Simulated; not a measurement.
# Debugging a calculation of Ni3Ge

Someone meant to compute Ni3Ge with r2SCAN, plane waves and PAW and wrote this input. Its settings were carried over from an input for a code that works in rydberg.

```yaml
crystal:
  lattice:
    - [3.5303341067, 0.0, 0.0]
    - [0.0, 3.5303341067, 0.0]
    - [0.0, 0.0, 3.5303341067]
  atoms:
    - { symbol: Ni, position: [0.5, 0.0, 0.5] }
    - { symbol: Ni, position: [0.0, 0.5, 0.5] }
    - { symbol: Ni, position: [0.5, 0.5, 0.0] }
    - { symbol: Ge, position: [0.0, 0.0, 0.0] }
basis:
  ecutwfc: 60
kpoints:
  mp_grid: { grid: [12, 12, 12] }
hamiltonian:
  xc: r2scan
scf:
  occupations: { method: gaussian, width: 0.1 }
  max_iter: 94
output:
  forces: true
  stress: true
  eigenvalues: true
```

Command:

```bash
dft run input.yaml --threads 1 --pin off --max-ram 2560MiB --backend cpu --events-out ev --progress --plain --runs-dir out
```

Output, shortened:

```text
Error: inconsistent input (basis.ecutwfc, kpoints): the smallest per-k basis holds n_pw = 33 plane waves (k-point 0, counted from 0 among those solved) but the deck needs at least 35 band(s) per channel, and no run solves more bands than the smallest per-k basis has plane waves; raise basis.ecutwfc until the smallest per-k basis, which caps the automatic band count, holds at least 35 plane waves
```

Task: What is the cause?
A. Too few SCF iterations allowed
B. A functional's name that the program doesn't know
C. A cutoff meant in rydberg typed as eV
D. Lattice vectors converted from bohr twice
E. Lattice vectors in bohr read as angstrom

Result: C. A bare number is read in eV; 1 Ry is 13.606 eV. The cure is a cutoff in eV, here the recommended one.

Fix (which also takes the iteration limit of the reference run):

```diff
 basis:
-  ecutwfc: 60
+  ecutwfc: 500
 scf:
-  max_iter: 94
```

With the mended input the run converges and gives a pressure of 0.42 GPa, no gap.

The mended run took 12 s on 1 thread of Intel(R) Xeon(R) 6975P-C (Granite Rapids), on a shared host, peak memory 0.53 GiB.